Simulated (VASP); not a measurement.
Crystal: InAs.

```
CELL_PARAMETERS angstrom
4.31140 0.00000 0.00000
-2.15570 3.73378 0.00000
0.00000 0.00000 7.08879
ATOMIC_POSITIONS crystal
In 0.33333 0.66667 0.00059
In 0.66667 0.33333 0.50059
As 0.33333 0.66667 0.37491
As 0.66667 0.33333 0.87491
```

Measurements of this composition are mostly on another form, of space group No. 216.

- Program: VASP 6.6.1
- Task: relaxation of cell and atoms
- Functional: PW91
- Potentials or basis: VASP PAW PBE potentials, release 64 (In_d, As)
- Cutoff: 600 eV
- k mesh: 7 × 7 × 4
- Occupations: fermi-dirac, width 0.05 eV
- Spin: no spin polarisation

At the start: pressure 2.0 GPa; volume 28.53 Å³/atom.

Q: Where does the relaxation end?

A: Over 3 steps the energy falls by 6.4 meV/atom and the volume is 29.60 Å³/atom (+3.8 %); space group P6_3mc (No. 186, to 0.05 Å).

Step by step:
```
step  energy change (eV)  largest force (eV/Å)  pressure (GPa)  volume (Å³)
   1              0.0000                0.0095            2.01       114.11
   2             -0.0221                0.0122           -0.64       120.13
   3             -0.0258                0.0066            0.01       118.41
```

Final structure:
```
In As
1.0
     4.36539    0.00000    0.00000
    -2.18270    3.78054    0.00000
     0.00000    0.00000    7.17462
In As
2 2
Direct
  0.33333 0.66667 0.00064
  0.66667 0.33333 0.50064
  0.33333 0.66667 0.37486
  0.66667 0.33333 0.87487
```

Caveat: the PAW data sets were made with another functional, which shifts forces and pressure a little.

Time and hardware: the PW91 cell relaxation behind this (4 atoms in its input) needed 2.4 min on one MPI rank of Intel Xeon 6975P-C (Granite Rapids). Command: `mpirun -np 1 vasp_std > vasp.out`. The host was shared, so the time is rough.
